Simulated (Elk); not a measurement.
The system is GdRh.

```
CELL_PARAMETERS angstrom
3.43500 0.00000 0.00000
0.00000 3.43500 0.00000
0.00000 0.00000 3.43500
ATOMIC_POSITIONS crystal
Gd 0.00000 0.00000 0.00000
Rh 0.50000 0.50000 0.50000
```

Base run:

```yaml
Program: Elk 11.2.3 (patched build)
Functional: PBE
Potentials_or_basis: APW+lo
rgkmax: 8
k_mesh: 5 × 5 × 5
Occupations: fermi-dirac, width 0.05 eV
Spin: non-collinear spin, random start
Seed_fields_in_the_spheres: "[[-2.668, -2.121, 0.282], [-0.115, -0.086, -0.044]] a.u."
```

Its results: band gap on the k mesh 0.45 eV, indirect (least direct gap 0.93 eV).

**Question.** The run is repeated on the same cell with these changes: spin from non-collinear spin, random start to no spin polarisation. What comes out?

**Answer.** Band gap on the k mesh none (metal or under the smearing width).

Caveats: some runs use coarse meshes; without U or exact exchange the f levels are misplaced, which can close gaps and shift moments and volumes; no other magnetic states were tried (some runs); spin-orbit coupling is left out, which moves the levels of the heavy elements (some runs); an odd mesh through Γ misses points on the zone boundary, where band edges often lie (some runs).

Of two timed runs behind this (PBE single point; inputs of 2 atoms), the shorter needed 24 s of wall time and the longer 3 min, on 2 threads of Intel Xeon at 2.5 GHz (Skylake/Cascade Lake). Launch command: `OMP_NUM_THREADS=2 elk`. The hosts were shared with other jobs.
